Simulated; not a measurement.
## AlGa₃N₄: from supercell energies to defect levels (N interstitial)

These are results of DFT PBE, scalar-relativistic, plane waves, PAW, not measurements. (420 eV cutoff, 2×2×2 k-mesh, shifted by half a step, Gaussian smearing of 0.01 eV, collinear spin in charge 0, -2 alone)

Host crystal, relaxed:

```xyz
8
Lattice="5.1936 0.0000 -0.0001 0.0000 3.1954 0.0000 -0.0039 0.0000 5.5322" Properties=species:S:1:pos:R:3 pbc="T T T"
Al    0.0001    1.5977    3.6917
Ga    2.5910    1.5977    1.8543
Ga    2.5894    0.0000    4.5988
Ga    5.1919    0.0000    0.9195
N     0.6183    1.5977    1.8875
N     0.6044    0.0000    4.5657
N     3.2204    0.0000    0.9191
N     3.2821    1.5977    3.6916
```

The N interstitial was set at (0.292, 0.500, 0.000) of the host cell, in a supercell of 32 sites (367 Å³), relaxed at fixed cell in each charge q. In charges -2, -1 some atom moved by up to 1.4 Å, so the relaxed defect can differ in kind from the start: near the site, 2 N at 2.08 Å, 1 N at 2.09 Å, 3 Ga at 2.14 Å, 1 Al at 2.38 Å, 2 Ga at 2.39 Å became 1 N at 1.49 Å, 1 Ga at 1.93 Å (charge -2); 1 N at 1.50 Å, 1 Ga at 1.92 Å, 2 Ga at 1.94 Å (charge -1). The host's Kohn–Sham gap is 2.21 eV and its static dielectric constant 10.3 (mean). For each charge: the supercell's free energy over the neutral one with q electrons exchanged at the valence band top, F(q) − F(0) + qE_v; the image-charge term; and the term that aligns the potential far from the defect with the host's.

| q | F(q) − F(0) + qE_v (eV) | image charge (eV) | alignment (eV) |
| --- | --- | --- | --- |
| 0 | 0.000 | 0.000 | 0.000 |
| -1 | -0.965 | 0.283 | -0.267 |
| -2 | 2.759 | 1.132 | -0.748 |

Task: Add the terms and find the levels between neighbouring charges, ε(q/q′) = [A(q′) − A(q)]/(q − q′), with and without the two corrections.

Result: A(q): 0.000 eV for 0, -0.949 eV for -1, 3.144 eV for -2.
```
  level corrected (eV over E_v) uncorrected (eV)
 (0/-1)                    -0.95             -0.97
(-1/-2)                     4.09              3.72
```

As a check, a point charge in a simple cubic cell of this volume has q²αe²/(2εL) = 0.278 q² eV (e² = 14.40 eV Å, α = 2.837, L = 7.16 Å); the shape of the real cell and the anisotropy of ε can change it somewhat. The term grows as q², so it pushes donor levels down and acceptor levels up. The program doubts the alignment for q = -1, -2, so levels beside it are uncertain by about that term.

Task: Which of these charges is lowest with the Fermi level at the valence band top, at mid-gap and at the conduction band bottom?

Result: The line A(q) + qE_F that lies lowest gives the charge: -1 at E_F = 0.00 eV, -1 at E_F = 1.11 eV, -1 at E_F = 2.21 eV. (0/-1) and (-1/-2) fall outside this Kohn–Sham gap, so the change of charge isn't reached within it; the real gap is usually wider and may hold a localised level, while a level that comes from a carrier in the host's bands only marks the band edge and moves with it. In charge -2 the cell has partly filled levels, from a carrier spread over the host's bands, a defect level that the small cell broadens into a band, or a degenerate defect level that the symmetric start can't split, so the levels beside it are doubtful. In charge -2 the extra carrier may sit in the host's bands, sampled away from their edge; a term of -1.88 eV would put the level beside it at that edge (it also undoes corrections that don't apply to a spread carrier) and isn't included above. Charges beyond those computed could lie lower near the band edges.

Task: The neutral defect forms at 7.63 eV with atoms taken from and returned to the elements. What are the formation energies at those three Fermi levels, and what share of sites would hold the defect at 1200 K with E_F at mid-gap, if the host still stood at that temperature?

Result: E_f = E_f(0) + A(q) + qE_F = 6.68, 5.58, 4.47 eV. In the dilute limit the share is exp(−E_f/k_BT) = exp(−5.575/0.1034) = 3.8×10⁻²⁴, leaving out degeneracy and vibrational entropy. This is the N-rich limit; a poorer supply of N, or a competing compound of it, raises E_f. The small cell and the narrow Kohn–Sham gap leave errors of tenths of an eV or more, which change the share by orders of magnitude.

Adding an electron turns the interstitial into a nitrogen pair, with an N–N distance of 1.50 Å in charge -1. That is close to a single bond, as expected when the π* orbitals of a dinitrogen unit on a nitride site are filled. The pair is then electronically saturated, which explains why its bond hardly changes in charge -2, at 1.49 Å: the next electron finds no low-lying N–N orbital and enters the host's bands. The (-1/-2) value therefore doesn't describe a second acceptor level of the pair.

The preference for charge -1 even at the valence band top is at odds with the known behaviour of split nitrogen interstitials in III-nitrides, whose partly filled π* orbitals give levels inside the gap. The neutral cell probably stayed in a metastable geometry without the N–N bond, so that (0/-1) mixes electron capture with the energy gained by forming the pair. Relaxing the neutral defect from the paired geometry would test this, and could lower its formation energy and raise the acceptor level.

Cost: 7 of the runs behind this took 1.9 s to 1.7 min of wall time each (median 28 s), on 1 to 4 threads of AMD EPYC 7B13 (Zen 3), where recorded. For example: PBE single point (32 atoms), 6.3 s on 4 threads; PBE relaxation (3 runs, 33 atoms), 78 s to 1.7 min each on 4 threads. Launch command of the longest: `dft run input.yaml --threads 4 --pin off --max-ram 10240MiB --backend cpu --events-out ev --progress --plain --runs-dir out`. The times give a sense of scale, and aren't a controlled comparison. Some machines were shared, so the times are rough. The program was a development build.
